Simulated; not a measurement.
# What DFT gives for FeCl₂

```xyz
3
Lattice="3.5676 0.0000 0.0000 -1.7838 3.0896 0.0000 0.0000 -2.0598 5.7879" Properties=species:S:1:pos:R:3 pbc="T T T"
Fe    0.0000    0.0000    0.0000
Cl    1.7838   -1.0299    4.4156
Cl    0.0000    2.0598    1.3723
```

Method: r2SCAN, no spin polarisation; PAW, plane waves to 500 eV, 9×9×9 Γ-centred mesh, fermi-dirac occupations (width 0.1 eV), atoms fixed.

Task: Which atom feels the largest force, and which way?

Result: The largest is on Cl2 (and as large on other atoms): 1.88 eV/Å, components (0.00, 0.00, 1.88). It makes 56° with the line to a nearest neighbour, Fe1 at 2.48 Å.

Task: What does the stress say?

Result: The pressure is -8.6 GPa (compression positive), so with the atoms held at these fractions the cell would first shrink; the forces are large, so a full relaxation may end otherwise. The principal stresses -10.4, -10.4, -5.0 GPa differ, so its shape would change too.

Task: Metal or insulator? Give the gap.

Result: The gap is 1.44 eV, direct at the points sampled. A semilocal functional usually gives too small a gap.

Task: Is it stable against the elements?

Result: -0.51 eV an atom against the elements' usual phases (free molecules for gases, crystals otherwise, with no correction for O₂ or N₂), so it is bound against them; other compounds may still compete. Relaxing would lower it.

Task: What is the character of the valence top and the conduction bottom?

Result: Within 0.7 eV of the edges, the states project mainly on Fe d (93 %) below the gap and on Fe d (79 %) and Cl p (18 %) above it.

Task: Which element gives electrons and which takes them?

Result: Bader charges in e: Fe +1.10, Cl -0.55. In the mean Fe gives up most and Cl takes most.

Task: What do density and ELF say about some of the short contacts?

Result: Fe–Cl at 2.48 Å: least valence density 0.28 e/Å³ and ELF 0.06 there. These are pseudo-fields; inside the PAW spheres they differ from the all-electron ones.

Origin: a database entry at a rescaled volume. Caveats: no spin polarisation, so a magnetic state may lie lower; atoms or cell far from equilibrium.

Run time: the run behind this (3 atoms in its input) took 22 s (wall time) on one thread (processor not recorded). The program was a development build.
